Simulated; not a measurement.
Li4HN (from a published structure, hydrogen sites as listed) at its r2SCAN geometry, run at 3 levels of theory. No spin polarisation; the structure comes from an open crystallographic database, the properties from the calculation.

The r2SCAN input:
```yaml
crystal:
  lattice:
    - [-2.4159588364, 2.4159588364, 4.9160685602]
    - [2.4159588364, -2.4159588364, 4.9160685602]
    - [2.4159588364, 2.4159588364, -4.9160685602]
  atoms:
    - { symbol: Li, position: [0.7014513454, 0.5998263235, 0.4864347466] }
    - { symbol: Li, position: [0.3498263235, 0.363391577, 0.3983749781] }
    - { symbol: Li, position: [0.113391577, 0.2150165989, 0.5135652534] }
    - { symbol: Li, position: [0.9650165989, 0.9514513454, 0.6016250219] }
    - { symbol: Li, position: [0.0485486546, 0.6501736765, 0.0135652534] }
    - { symbol: Li, position: [0.4001736765, 0.886608423, 0.1016250219] }
    - { symbol: Li, position: [0.636608423, 0.0349834011, 0.9864347466] }
    - { symbol: Li, position: [0.7849834011, 0.2985486546, 0.8983749781] }
    - { symbol: H, position: [0.25, 0.75, 0.5] }
    - { symbol: H, position: [0.5, 0.5, 0.0] }
    - { symbol: "N", position: [0.75, 0.25, 0.5] }
    - { symbol: "N", position: [0.0, 0.0, 0.0] }
kpoints:
  mp_grid: { grid: [8, 8, 8] }
  band_path:
    path:
      - [0.0, 0.0, 0.0]
      - [0.0, 0.0, 0.5]
      - [0.25, 0.25, 0.25]
      - [0.0, 0.5, 0.0]
      - [0.5, 0.5, -0.5]
      - [0.3103786235, 0.6896213765, -0.3103786235]
      - [-0.3103786235, 0.3103786235, 0.3103786235]
      - [-0.1207572469, 0.1207572469, 0.5]
      - [0.5, 0.5, -0.1207572469]
      - [0.25, 0.166667, 0.1875]
    npoints: 1
hamiltonian:
  xc: r2scan
scf:
  occupations: { method: fixed }
  n_extra_bands: 7
output:
  forces: true
  stress: true
  eigenvalues: true
  write_density: true
  write_potential: true
  elf: true
  volumetric_format: npy
```

Main results, then, where recorded, the levels near the gap in eV from the Fermi energy (columns number the bands from 0), one row a point of the path (Γ, X, P, N, M, S, S₀, R, G, (1/4, 1/6, 0.188)):
```
Crystal: 12 atoms, lattice volume = 114.778 Å³
Symmetry: 8 space group operations
Space group: I41/a (ITA 88)
```
```
Basis set: ecut = 500 eV, 2897 PW (Γ)
k-points: 78 of 512
SCF 1 converged in 7 iterations: F = -2448.069093 eV  dr2 = 1.44e-8
Free energy (F): -2448.069093 eV
Fermi energy:    2.198411 eV
--- Forces (eV/Å), atoms counted from 1 ---
  atom   1  Li    -0.00051      0.00162    -0.00051
  atom   2  Li    -0.00162    -0.00051    -0.00051
  atom   3  Li      0.00051    -0.00162    -0.00051
  atom   4  Li      0.00162      0.00051    -0.00051
  atom   5  Li      0.00051    -0.00162      0.00051
  atom   6  Li      0.00162      0.00051      0.00051
  atom   7  Li    -0.00051      0.00162      0.00051
  atom   8  Li    -0.00162    -0.00051      0.00051
  atom   9  H       0.00000      0.00000      0.00000
  atom  10  H       0.00000      0.00000      0.00000
  atom  11  N       0.00000      0.00000      0.00000
  atom  12  N       0.00000      0.00000      0.00000
--- Stress (GPa, compression-positive) ---
       -0.003633       0.000034       0.000000
       -0.000034      -0.003633       0.000000
        0.000000       0.000000      -0.000363
  P = ⅓ Tr σ = -0.0025 GPa (-0.025 kbar)
```
```tsv
band_15	band_16	band_17	band_18	band_19	band_20
-0.805	-0.374	-0.374	2.478	4.836	5.071
-1.020	-0.156	-0.156	4.057	4.057	5.209
-1.356	-0.043	-0.043	4.039	4.039	5.382
-0.561	-0.559	-0.235	2.819	3.419	4.665
-0.633	-0.348	-0.348	4.657	4.657	5.042
-0.569	-0.445	-0.153	3.120	3.162	5.104
-0.569	-0.445	-0.153	3.120	3.162	5.104
-0.870	-0.219	-0.155	3.517	4.237	5.091
-0.870	-0.219	-0.155	3.517	4.237	5.091
-0.991	-0.179	0.007	3.708	3.996	4.998
```

With r2SCAN the valence top lies at k = (1/4, 1/6, 0.188) and the conduction bottom at Γ, 2.47 eV higher; the smallest vertical gap, at Γ, is 2.85 eV.

Task: In the first input these blocks are replaced (the band path and keys that only write files left aside):
```yaml
kpoints:
  mp_grid: { grid: [4, 4, 4] }
hamiltonian:
  xc: hse06
```
What comes out?

Result:
```
Basis set: ecut = 420 eV, 2189 PW (Γ)
k-points: 14 of 64
SCF 1 stopped early in 2 iterations: F = -2441.969406 eV  dr2 = 1.07e-4
Exchange kernel: α = 0.2500, screened, ω = 0.2079 Å⁻¹, Wigner–Seitz truncation, v(0) = 1045.2290 eV·Å³, q-mesh 4×4×4
SCF 2 stopped early in 7 iterations: F = -2442.240458 eV  dr2 = 2.92e-6
hybrid outer 1: dexx = +1.252e-2 eV, tail = 1.84e-5 eV
SCF 3 converged in 4 iterations: F = -2442.240561 eV  dr2 = 2.04e-9
hybrid outer 2: dexx = +2.211e-7 eV, tail = 8.44e-9 eV, Δε = 1.53e-3 eV, ΔF = 1.80e-3 eV/Å
Free energy (F): -2442.240561 eV
Fermi energy:    1.554950 eV
--- Forces (eV/Å), atoms counted from 1 ---
  atom   1  Li      0.00414      0.04701    -0.00818
  atom   2  Li    -0.04701      0.00414    -0.00818
  atom   3  Li    -0.00414    -0.04701    -0.00818
  atom   4  Li      0.04701    -0.00414    -0.00818
  atom   5  Li    -0.00414    -0.04701      0.00818
  atom   6  Li      0.04701    -0.00414      0.00818
  atom   7  Li      0.00414      0.04701      0.00818
  atom   8  Li    -0.04701      0.00414      0.00818
  atom   9  H       0.00000      0.00000      0.00000
  atom  10  H       0.00000      0.00000      0.00000
  atom  11  N       0.00000      0.00000      0.00000
  atom  12  N       0.00000      0.00000      0.00000
--- Stress (GPa, compression-positive) ---
       -0.655922      -0.000001       0.000000
        0.000001      -0.655922       0.000000
        0.000000       0.000000      -0.713802
  P = ⅓ Tr σ = -0.6752 GPa (-6.752 kbar)
```
```tsv
band_15	band_16	band_17	band_18	band_19	band_20
-0.842	-0.348	-0.348	3.060	5.465	5.748
-1.026	-0.137	-0.137	4.737	4.737	5.929
-1.400	-0.009	-0.009	4.720	4.720	6.107
-0.571	-0.523	-0.185	3.424	4.053	5.324
-0.660	-0.319	-0.319	5.268	5.268	5.749
-0.550	-0.450	-0.106	3.748	3.782	5.775
-0.550	-0.450	-0.106	3.748	3.782	5.775
-0.853	-0.205	-0.137	4.165	4.923	5.802
-0.853	-0.205	-0.137	4.165	4.923	5.802
-1.003	-0.156	0.050	4.368	4.668	5.705
```
With HSE06 the valence top lies at k = (1/4, 1/6, 0.188) and the conduction bottom at Γ, 3.01 eV higher; the smallest vertical gap, at Γ, is 3.41 eV. The mean pressure at these positions is -0.7 GPa, compression counted positive. The stress of a hybrid is loosely converged here.

Task: In the first input these blocks are replaced (the band path and keys that only write files left aside):
```yaml
kpoints:
  mp_grid: { grid: [4, 4, 4] }
hamiltonian:
  xc: pbe0
```
What comes out?

Result:
```
Basis set: ecut = 420 eV, 2189 PW (Γ)
k-points: 14 of 64
SCF 1 stopped early in 2 iterations: F = -2441.968882 eV  dr2 = 1.03e-4
SCF 2 stopped early in 7 iterations: F = -2442.627631 eV  dr2 = 4.07e-6
hybrid outer 1: dexx = +1.959e-2 eV, tail = 2.62e-5 eV
SCF 3 converged in 5 iterations: F = -2442.627809 eV  dr2 = 1.34e-9
hybrid outer 2: dexx = +9.719e-7 eV, tail = 8.86e-9 eV, Δε = 1.41e-3 eV, ΔF = 2.68e-3 eV/Å
Free energy (F): -2442.627809 eV
Fermi energy:    1.176136 eV
--- Forces (eV/Å), atoms counted from 1 ---
  atom   1  Li      0.00519      0.04798    -0.00884
  atom   2  Li    -0.04798      0.00519    -0.00884
  atom   3  Li    -0.00519    -0.04798    -0.00884
  atom   4  Li      0.04798    -0.00519    -0.00884
  atom   5  Li    -0.00519    -0.04798      0.00884
  atom   6  Li      0.04798    -0.00519      0.00884
  atom   7  Li      0.00519      0.04798      0.00884
  atom   8  Li    -0.04798      0.00519      0.00884
  atom   9  H       0.00000      0.00000      0.00000
  atom  10  H       0.00000      0.00000      0.00000
  atom  11  N       0.00000      0.00000      0.00000
  atom  12  N       0.00000      0.00000      0.00000
--- Stress (GPa, compression-positive) ---
       -0.611209      -0.000003       0.000000
        0.000003      -0.611209       0.000000
        0.000000       0.000000      -0.656193
  P = ⅓ Tr σ = -0.6262 GPa (-6.262 kbar)
```
```tsv
band_15	band_16	band_17	band_18	band_19	band_20
-0.861	-0.353	-0.353	3.757	6.192	6.489
-1.046	-0.144	-0.144	5.475	5.475	6.678
-1.433	-0.012	-0.012	5.460	5.460	6.857
-0.581	-0.530	-0.189	4.139	4.765	6.059
-0.667	-0.322	-0.322	5.988	5.988	6.486
-0.554	-0.458	-0.104	4.457	4.499	6.513
-0.554	-0.458	-0.104	4.457	4.499	6.513
-0.867	-0.210	-0.143	4.894	5.660	6.548
-0.867	-0.210	-0.143	4.894	5.660	6.548
-1.024	-0.160	0.048	5.103	5.404	6.451
```
PBE0 gives an indirect gap of 3.71 eV, from k = (1/4, 1/6, 0.188) to Γ; the least direct gap is 4.11 eV at Γ. The mean pressure at these positions is -0.6 GPa, compression counted positive. (The program warns that its thresholds are loose for a hybrid's stress.)

The hybrids run on coarser meshes, which limits their stresses and small splittings of levels.

Totals of different functionals can't be compared.

The meshes of the hybrids are coarse, so their gaps aren't converged to the digits shown.

Wall times with 12 atoms in the input: r2SCAN single point, 8.6 s; PBE band structure, 9.2 s; PBE relaxation, 15 s; r2SCAN relaxation, 21 s; HSE06 single point, 96 s; PBE0 single point, 2.5 min. They ran on 4 threads of Intel Xeon Platinum 8259CL (Skylake/Cascade Lake). Launch command: `dft run input.yaml --threads 4 --pin off --max-ram 7372MiB --backend cpu --events-out ev --progress --plain --runs-dir out`. Each time covers all that its run computed. The hosts were shared, so the times are rough. The program was a development build.
